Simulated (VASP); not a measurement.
# GaP (P6_3mc) in VASP: further runs

The runs below take GaP through band structure, with PBE, RPBE, revPBE, BLYP.

All numbers are computed with VASP 6.6.1; they aren't measurements. Logs are shortened: lines on timing, memory, paths and dates and some standing lists are left out, and cuts for length are marked.

## (1) Starting point

The structure is hexagonal, space group P6_3mc (No. 186). The conventional cell has a = 3.842 Å, b = 3.842 Å, c = 6.333 Å, α = 90.00°, β = 90.00°, γ = 120.00°. Around Ga (site symmetry 3m) lie 4 P at 2.36 to 2.37 Å. P (site symmetry 3m) is surrounded by 4 Ga at 2.36 to 2.37 Å.

Measurements of this composition are mostly on another form, of space group No. 216.

## (2) Band structure, PBE

Contents of POSCAR:

```
GaP
1.0
    3.8417188846      0.0000000000      0.0000000000
   -1.9208594423      3.3270261483      0.0000000000
    0.0000000000      0.0000000000      6.3329327300
Ga P
2 2
Direct
    0.3333333333      0.6666666667      0.0000544900
    0.6666666667      0.3333333333      0.5000544900
    0.3333333333      0.6666666667      0.3739455100
    0.6666666667      0.3333333333      0.8739455100
```

Contents of INCAR.step1:

```
PREC = Accurate
ENCUT = 520
EDIFF = 1E-7
ISMEAR = -1
SIGMA = 0.05
LREAL = False
LASPH = True
NELM = 60
ALGO = Normal
ISIF = 2
LWAVE = False
LCHARG = True
GGA = PE
NBANDS = 26
```

Contents of KPOINTS.step1:

```
Automatic mesh
0
Gamma
  8 8 4
```

Contents of INCAR.step2:

```
PREC = Accurate
ENCUT = 520
EDIFF = 1E-7
ISMEAR = 0
SIGMA = 0.05
LREAL = False
LASPH = True
NELM = 60
ALGO = Normal
ISIF = 2
LWAVE = False
LCHARG = False
GGA = PE
NBANDS = 26
ICHARG = 11
```

Contents of KPOINTS.step2:

```
path GMKGALHA,LM,KH
20
line-mode
reciprocal
 0.0000000000  0.0000000000  0.0000000000  G
 0.5000000000  0.0000000000  0.0000000000  M

 0.5000000000  0.0000000000  0.0000000000  M
 0.3333333333  0.3333333333  0.0000000000  K

 0.3333333333  0.3333333333  0.0000000000  K
 0.0000000000  0.0000000000  0.0000000000  G

 0.0000000000  0.0000000000  0.0000000000  G
 0.0000000000  0.0000000000  0.5000000000  A

 0.0000000000  0.0000000000  0.5000000000  A
 0.5000000000  0.0000000000  0.5000000000  L

 0.5000000000  0.0000000000  0.5000000000  L
 0.3333333333  0.3333333333  0.5000000000  H

 0.3333333333  0.3333333333  0.5000000000  H
 0.0000000000  0.0000000000  0.5000000000  A

 0.5000000000  0.0000000000  0.5000000000  L
 0.5000000000  0.0000000000  0.0000000000  M

 0.3333333333  0.3333333333  0.0000000000  K
 0.3333333333  0.3333333333  0.5000000000  H
```

Potentials or basis: VASP PAW PBE potentials, release 54 (Ga_d, P).

On the command line:

```console
> cat potpaw_PBE.54/Ga_d/POTCAR potpaw_PBE.54/P/POTCAR > POTCAR
> cp INCAR.step1 INCAR
> cp KPOINTS.step1 KPOINTS
> mpirun -np 1 vasp_std > vasp.out
> cp INCAR.step2 INCAR
> cp KPOINTS.step2 KPOINTS
> mpirun -np 1 vasp_std > vasp.out
```

OUTCAR:

```text
PREC = Accurate
   ENCUT = 520
   EDIFF = 1E-7
   ISMEAR = 0
   LREAL = False
   LASPH = True
   NELM = 60
   ISIF = 2
   GGA = PE
   ICHARG = 11

 ion  position               nearest neighbor table
   1  0.333  0.667  0.000-   4 2.36   4 2.36   4 2.36   3 2.37
   2  0.667  0.333  0.500-   3 2.36   3 2.36   3 2.36   4 2.37
   3  0.333  0.667  0.374-   2 2.36   2 2.36   2 2.36   1 2.37
   4  0.667  0.333  0.874-   1 2.36   1 2.36   1 2.36   2 2.37

  LATTYP: Found a hexagonal cell.
 ALAT       =     3.8417188846
 C/A-ratio  =     1.6484633364

  Lattice vectors:

 A1 = (   3.8417188846,   0.0000000000,   0.0000000000)
 A2 = (  -1.9208594423,   3.3270261483,   0.0000000000)
 A3 = (   0.0000000000,   0.0000000000,   6.3329327300)

Analysis of symmetry for initial positions (statically):
=====================================================================
 Subroutine PRICEL returns:
 Original cell was already a primitive cell.

 Routine SETGRP: Setting up the symmetry group for a
 hexagonal supercell.

 Subroutine GETGRP returns: Found 12 space group operations
 (whereof  6 operations were pure point group operations)
 out of a pool of 24 trial point group operations.

The static configuration has the point symmetry C_3v.
 The point group associated with its full space group is C_6v.

Analysis of symmetry for dynamics (positions and initial velocities):
=====================================================================
 Subroutine PRICEL returns:
 Original cell was already a primitive cell.

 Routine SETGRP: Setting up the symmetry group for a
 hexagonal supercell.

 Subroutine GETGRP returns: Found 12 space group operations
 (whereof  6 operations were pure point group operations)
 out of a pool of 24 trial point group operations.

The dynamic configuration has the point symmetry C_3v.
 The point group associated with its full space group is C_6v.

 Subroutine INISYM returns: Found 12 space group operations
 (whereof  6 operations are pure point group operations),
 and found     1 'primitive' translations

----------------------------------------------------------------------------------------

                                     Primitive cell

  volume of cell :      80.9444

  direct lattice vectors                    reciprocal lattice vectors
     3.841718885  0.000000000  0.000000000     0.260300150  0.150284361  0.000000000
    -1.920859442  3.327026148  0.000000000     0.000000000  0.300568723  0.000000000
     0.000000000  0.000000000  6.332932730     0.000000000  0.000000000  0.157904725

  length of vectors
     3.841718885  3.841718885  6.332932730     0.300568723  0.300568723  0.157904725

  position of ions in fractional coordinates (direct lattice)
     0.333333333  0.666666667  0.000054490
     0.666666667  0.333333333  0.500054490
     0.333333333  0.666666667  0.373945510
     0.666666667  0.333333333  0.873945510

  ion indices of the primitive-cell ions
   primitive index   ion index
                 1           1
                 2           2
                 3           3
                 4           4

----------------------------------------------------------------------------------------

 KPOINTS: path GMKGALHA,LM,KH

Interpolating k-points between supplied coordinates.

 Line segments in fractional coordinates (reciprocal lattice):
    0.000000  0.000000  0.000000  ...  0.500000  0.000000  0.000000
    0.500000  0.000000  0.000000  ...  0.333333  0.333333  0.000000
    0.333333  0.333333  0.000000  ...  0.000000  0.000000  0.000000
    0.000000  0.000000  0.000000  ...  0.000000  0.000000  0.500000
    0.000000  0.000000  0.500000  ...  0.500000  0.000000  0.500000
    0.500000  0.000000  0.500000  ...  0.333333  0.333333  0.500000
    0.333333  0.333333  0.500000  ...  0.000000  0.000000  0.500000
    0.500000  0.000000  0.500000  ...  0.500000  0.000000  0.000000
    0.333333  0.333333  0.000000  ...  0.333333  0.333333  0.500000

 Generated    20 points on each line segment, for a total of    180 k-points:

 Following reciprocal coordinates:
            Coordinates               Weight
  0.000000  0.000000  0.000000      0.005556
  0.026316  0.000000  0.000000      0.005556
  0.052632  0.000000  0.000000      0.005556
  0.078947  0.000000  0.000000      0.005556
  0.105263  0.000000  0.000000      0.005556
  0.131579  0.000000  0.000000      0.005556
[... 16 lines left out ...]
  0.482456  0.035088  0.000000      0.005556
  0.473684  0.052632  0.000000      0.005556
 [... further k-points ...]
   k-points           NKPTS =    180   k-points in BZ     NKDIM =    180   number of bands    NBANDS=     26
   number of dos      NEDOS =    301   number of ions     NIONS =      4
   total plane-waves  NPLWV =  43200
   dimension x,y,z NGX =    30 NGY =   30 NGZ =   48
   dimension x,y,z NGXF=    60 NGYF=   60 NGZF=   96
   ions per type =               2   2
   NGX,Y,Z   is equivalent  to a cutoff of  12.98, 12.98, 12.60 a.u.
   NGXF,Y,Z  is equivalent  to a cutoff of  25.96, 25.96, 25.20 a.u.
 SYSTEM =  unknown system
   PREC   = accura    normal or accurate (medium, high low for compatibility)
   ISTART =      0    job   : 0-new  1-cont  2-samecut
   ICHARG =     11    charge: 1-file 2-atom 10-const
   ISPIN  =      1    spin polarized calculation?
   LNONCOLLINEAR =      F non collinear calculations
   LSORBIT =      F    spin-orbit coupling
   LASPH  =      T    aspherical Exc in radial PAW
   ENCUT  =  520.0 eV  38.22 Ry    6.18 a.u.   7.14  7.14 11.78*2*pi/ulx,y,z
   NELM   =     60;   NELMIN=  2; NELMDL=  0     # of ELM steps
   EDIFF  = 0.1E-06   stopping-criterion for ELM
   LREAL  =      F    real-space projection
   EDIFFG = 0.1E-05   stopping-criterion for IOM
   NSW    =      0    number of steps for IOM
   IBRION =     -1    ionic relax: 0-MD 1-quasi-New 2-CG
   NFREE  =      0    steps in history (QN), initial steepest desc. (CG)
   ISIF   =      2    stress and relaxation
   ISYM   =      2    0-nonsym 1-usesym 2-fastsym
   POTIM  = 0.5000    time-step for ionic-motion
   TEBEG  =    0.0;   TEEND  =   0.0 temperature during run
   PSTRESS=    0.0 pullay stress
   NELECT =      36.0000    total number of electrons
   NUPDOWN=      -1.0000    fix difference up-down
   EMIN   =  10.00;   EMAX   =-10.00  energy-range for DOS
   EFERMI =   0.00;   METHOD = LEGACY
   ISMEAR =     0;   SIGMA  =   0.05  broadening in eV -4-tet -1-fermi 0-gaus
   EFERMI_NEDOS =   21; number of points for ismear=-14 and -15
   IALGO  =     38    algorithm
   IMIX   =      4    mixing-type and parameters
     AMIX     =   0.40;   BMIX     =  1.00
     AMIX_MAG =   1.60;   BMIX_MAG =  1.00
  volume/ion in A,a.u.               =      20.24       136.56
  Fermi-wavevector in a.u.,A,eV,Ry     =   1.249626  2.361451 21.246389  1.561566
  Thomas-Fermi vector in A             =   2.383658
   LORBIT       =      0    0 simple, 1 ext, 2 COOP (PROOUT), +10 PAW based schemes
   GGA     = PE    functional components
   LHFCALC =     F    Hartree Fock is set to
   AEXX    =    0.0000 exact exchange contribution
   IVDW    =     0    specifies the selected vdW correction
   LEPSILON=     F    determine dielectric tensor
   LRPA    =     F    only Hartree local field effects (RPA)
 non-spin polarized calculation
 Gauss-broadening in eV      SIGMA  =   0.05
  energy-cutoff  :      520.00
  volume of cell :       80.94
 maximum number of plane-waves:      2208
 NGX is ok and might be reduce to    30

 number of electron      35.9999989 magnetization

 Free energy of the ion-electron system (eV)
  ---------------------------------------------------
  ext. energy  EPLUGINS =         0.00000000
  ---------------------------------------------------
  free energy    TOTEN  =       -16.82830283 eV

  energy without entropy =      -16.82830283  energy(sigma->0) =      -16.82830283

 E-fermi :   5.0204     XC(G=0):  -9.8291

 val. band max:        4.7538504063   @ k =   0.0000   0.0000   0.0000
 cond. band min:       6.1180473381   @ k =   0.0000   0.0000   0.0000
 fundamental gap:      1.3641969318
 Fermi energy:         5.0204055641

 k-point     1 :       0.0000    0.0000    0.0000
  band No.  band energies     occupation
      1      -9.9834      2.00000
      2      -9.9013      2.00000
      3      -9.8967      2.00000
      4      -9.8967      2.00000
      5      -9.8822      2.00000
      6      -9.8822      2.00000
[... 18 lines left out ...]
     25      10.2711      0.00000
     26      12.6814      0.00000

 k-point     2 :       0.0263    0.0000    0.0000
  band No.  band energies     occupation
      1      -9.9836      2.00000
      2      -9.9012      2.00000
      3      -9.8973      2.00000
      4      -9.8964      2.00000
      5      -9.8819      2.00000
      6      -9.8819      2.00000
[... 18 lines left out ...]
     25      10.3001      0.00000
     26      12.5998      0.00000

 k-point     3 :       0.0526    0.0000    0.0000
  band No.  band energies     occupation
      1      -9.9842      2.00000
      2      -9.9011      2.00000
      3      -9.8988      2.00000
      4      -9.8957      2.00000
      5      -9.8812      2.00000
      6      -9.8810      2.00000
[... 18 lines left out ...]
     25      10.3862      0.00000
     26      12.3957      0.00000

 k-point     4 :       0.0789    0.0000    0.0000
  band No.  band energies     occupation
      1      -9.9852      2.00000
      2      -9.9035      2.00000
      3      -9.8987      2.00000
      4      -9.8946      2.00000
      5      -9.8799      2.00000
      6      -9.8797      2.00000
[... 18 lines left out ...]
     25      10.5259      0.00000
     26      12.1329      0.00000
[... 496 lines left out ...]
      1     -10.0154      2.00000
      2      -9.9861      2.00000
      3      -9.8751      2.00000
      4      -9.8738      2.00000
      5      -9.8442      2.00000
      6      -9.8405      2.00000
[... 18 lines left out ...]
     25      12.8434      0.00000
     26      14.3466      0.00000

 k-point    23 :       0.4825    0.0351    0.0000
  band No.  band energies     occupation
      1     -10.0152      2.00000
      2      -9.9861      2.00000
      3      -9.8751      2.00000
      4      -9.8738      2.00000
      5      -9.8444      2.00000
      6      -9.8406      2.00000
[... 18 lines left out ...]
     25      12.8363      0.00000
     26      14.3505      0.00000

 k-point    24 :       0.4737    0.0526    0.0000
  band No.  band energies     occupation
      1     -10.0148      2.00000
      2      -9.9862      2.00000
      3      -9.8753      2.00000
      4      -9.8735      2.00000
      5      -9.8446      2.00000
      6      -9.8408      2.00000
[... 18 lines left out ...]
     25      12.8243      0.00000
     26      14.3483      0.00000

 [... further k-points ...]

------------------------ aborting loop because EDIFF is reached ----------------------------------------

  FORCE on cell =-STRESS in cart. coord.  units (eV):
  Direction    XX          YY          ZZ          XY          YZ          ZX
  --------------------------------------------------------------------------------------
  -------------------------------------------------------------------------------------
  Total        3.2677452      3.2677452      1.2161611      0.0000000      0.0000000      0.0000000
  in kB       64.6803108     64.6803108     24.0721584      0.0000000      0.0000000      0.0000000
  external PRESSURE =      51.1442600 kB  Pullay stress =       0.0000000 kB

 VOLUME and BASIS-vectors are now :
 -----------------------------------------------------------------------------
  energy-cutoff  :      520.00
  volume of cell :       80.94
      direct lattice vectors                 reciprocal lattice vectors
     3.841718885  0.000000000  0.000000000     0.260300150  0.150284361  0.000000000
    -1.920859442  3.327026148  0.000000000     0.000000000  0.300568723  0.000000000
     0.000000000  0.000000000  6.332932730     0.000000000  0.000000000  0.157904725

 POSITION                                       TOTAL-FORCE (eV/Angst)
 -----------------------------------------------------------------------------------
     -0.00000      2.21802      0.00035        -0.000000     -0.000000      0.199024
      1.92086      1.10901      3.16681         0.000000      0.000000      0.199024
     -0.00000      2.21802      2.36817        -0.000000      0.000000     -0.199024
      1.92086      1.10901      5.53464        -0.000000      0.000000     -0.199024
 -----------------------------------------------------------------------------------
    total drift:                               -0.000000     -0.000000     -0.084036

  FREE ENERGIE OF THE ION-ELECTRON SYSTEM (eV)
  ---------------------------------------------------
  free  energy   TOTEN  =       -16.8283028346 eV

  energy  without entropy=      -16.8283028346  energy(sigma->0) =      -16.82830283
```

It took 4.6 min on 1 thread of Intel Xeon Platinum 8488C (Sapphire Rapids), shared host; peak memory 0.41 GiB.

What came out:

| Item | Value |
| --- | --- |
| Band gap on the k mesh | 1.37 eV, direct |
| Band gap along the path | 1.36 eV, direct |

Levels at the corners of the path, in eV from the valence-band top:
```csv
point,band 15,band 16,band 17,band 18,band 19,band 20,band 21,band 22
Γ,-1.24,-0.18,0.00,0.00,1.36,1.84,3.65,3.65
M,-4.20,-2.75,-2.47,-1.21,1.52,2.87,3.80,4.63
M,-4.20,-2.75,-2.47,-1.21,1.52,2.87,3.80,4.63
K,-4.69,-3.13,-3.13,-2.88,2.22,4.98,4.98,6.84
K,-4.69,-3.13,-3.13,-2.88,2.22,4.98,4.98,6.84
Γ,-1.24,-0.18,0.00,0.00,1.36,1.84,3.65,3.65
Γ,-1.24,-0.18,0.00,0.00,1.36,1.84,3.65,3.65
A,-0.70,-0.70,-0.70,-0.70,2.14,2.14,4.42,4.42
A,-0.70,-0.70,-0.70,-0.70,2.14,2.14,4.42,4.42
L,-2.18,-2.18,-2.11,-2.11,1.69,1.69,3.04,3.04
L,-2.18,-2.18,-2.11,-2.11,1.69,1.69,3.04,3.04
H,-3.96,-3.96,-1.74,-1.74,2.47,2.47,4.82,4.82
H,-3.96,-3.96,-1.74,-1.74,2.47,2.47,4.82,4.82
A,-0.70,-0.70,-0.70,-0.70,2.14,2.14,4.42,4.42
L,-2.18,-2.18,-2.11,-2.11,1.69,1.69,3.04,3.04
M,-4.20,-2.75,-2.47,-1.21,1.52,2.87,3.80,4.63
K,-4.69,-3.13,-3.13,-2.88,2.22,4.98,4.98,6.84
H,-3.96,-3.96,-1.74,-1.74,2.47,2.47,4.82,4.82
```

Caveat: the log is that of the step along the path at fixed density, whose energy, stress, charges and moments have no meaning.

(Part 1 of 3 ends here.)
